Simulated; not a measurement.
Input and command of a calculation (plane waves; scalar-relativistic PAW potentials unless the input names others):

```yaml
crystal:
  lattice:
    - [-3.1136926464, 0.0, 0.0]
    - [0.0, 5.3930738627, 0.0]
    - [1.5568463232, -2.6965369313, -4.9834165464]
  atoms:
    - { symbol: Xx, position: [0.9991464389, 0.333951935, 0.9982928779] }
    - { symbol: Al, position: [0.499345485, 0.8312066556, 0.9986909699] }
    - { symbol: Al, position: [0.2488494815, 0.9153968305, 0.4976989629] }
    - { symbol: Al, position: [0.7496424424, 0.4164284267, 0.4992848849] }
    - { symbol: "N", position: [0.8121657035, 0.1451380791, 0.624331407] }
    - { symbol: "N", position: [0.3043423726, 0.6380366637, 0.6086847452] }
    - { symbol: "N", position: [0.058254038, 0.7110139788, 0.1165080761] }
    - { symbol: "N", position: [0.5582540381, 0.2388274306, 0.1165080761] }
basis:
  ecutwfc: 420
kpoints:
  mp_grid: { grid: [8, 8, 8] }
hamiltonian:
  xc: pbesol
scf:
  occupations: { method: gaussian, width: 0.05 }
  max_iter: 60
output:
  forces: true
  eigenvalues: true
  stress: true
```

```bash
dft run input.yaml --threads 2 --pin off --max-ram 5120MiB --backend cpu --events-out ev --progress --plain --runs-dir out
```

**Question.** Will this input run?

**Answer.** The program refuses it, because of an unknown element (crystal.atoms[0].symbol: "Al" → "Xx"). With the sound run's settings it is accepted.

Abridged log:
```
Error: YAML parse error: error: line 7 column 17: `Xx` is not an element symbol (H … Og, case-exact)
 --> <input>:7:17
  |
5 |     - [1.5568463232, -2.6965369313, -4.9834165464]
6 |   atoms:
7 |     - { symbol: Xx, position: [0.9991464389, 0.333951935, 0.9982928779] }
  |                 ^ `Xx` is not an element symbol (H … Og, case-exact)
8 |     - { symbol: Al, position: [0.499345485, 0.8312066556, 0.9986909699] }
9 |     - { symbol: Al, position: [0.2488494815, 0.9153968305, 0.4976989629] }
  |
```